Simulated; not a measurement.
Ga$_{2}$O$_{3}$ at several levels of theory

One geometry, relaxed with PBE, and single points on it; plane waves with PAW potentials, scalar-relativistic unless the row names spin-orbit coupling. No spin polarisation. Meshes are on the primitive cell of 10 atoms. Gaps are the least over mesh and band path; pressure is positive in compression. Smearing is Gaussian, 0.02 eV.

```
Ga O
1.0
     6.22743   -1.54176    0.01149
     6.22743    1.54176    0.01149
    -1.40272    0.00000    5.70769
Ga O
4 6
Direct
  0.08991 0.08991 0.79472
  0.91009 0.91009 0.20528
  0.65850 0.65850 0.31420
  0.34150 0.34150 0.68580
  0.16349 0.16349 0.10921
  0.83651 0.83651 0.89079
  0.17370 0.17370 0.56436
  0.82630 0.82630 0.43564
  0.49602 0.49602 0.25668
  0.50398 0.50398 0.74332
```

```tsv
level	cutoff (eV)	k mesh	gap (eV)	pressure (GPa)	rough cost with bands (core-min)
PBE	420	10×10×6	2.01	0.0	5
```

Problem. What do r2SCAN, PBE with spin-orbit coupling, PBEsol give on the same cell?

Solution.
```tsv
level	cutoff (eV)	k mesh	gap (eV)	pressure (GPa)	rough cost with bands (core-min)
r2SCAN	500	10×10×6	2.65	-8.0	9
PBE with spin-orbit coupling	420	10×10×6	2.01	0.0	14
PBEsol	420	10×10×6	1.91	-6.5	6
```

Hardware for the timed runs behind this: 2 threads of Arm Neoverse V2. The hosts were shared, and the program was a development build.
